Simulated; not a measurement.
A run of the program:

File input.yaml:

```yaml
crystal:
  lattice:
    - [-1.465389668, 1.465389668, 4.3128422586]
    - [1.465389668, -1.465389668, 4.3128422586]
    - [1.465389668, 1.465389668, -4.3128422586]
  atoms:
    - { symbol: Cr, position: [0.68450727, 0.68450727, 0.0], spin: 3.0 }
    - { symbol: Cr, position: [0.31549273, 0.31549273, 0.0], spin: 3.0 }
    - { symbol: Al, position: [0.0, 0.0, 0.0] }
hamiltonian:
  xc: pbe
  pseudopotentials: { kind: paw }
magnetization:
  spin_polarized: true
kpoints:
  mp_grid: { grid: [13, 13, 13] }
scf:
  occupations: { method: gaussian, width: 0.019 }
output:
  forces: true
  stress: true
  eigenvalues: true
```

Potentials or basis: built-in PAW.

The run is started by

```sh
$ dft run input.yaml --threads 2 --pin off --max-ram 5632MiB --backend cpu --events-out ev --progress --plain --runs-dir out
```

Hardware: 2 threads of Intel(R) Xeon(R) Platinum 8488C (Sapphire Rapids), on a shared host.

Task: How long does it take, and how much memory?

Result: Run time: 11 s on 2 threads of Intel(R) Xeon(R) Platinum 8488C (Sapphire Rapids), with other jobs on the host, peak memory 0.6 GiB. Counts: scf iterations 13, plane waves 699, k points 196, bands 23.
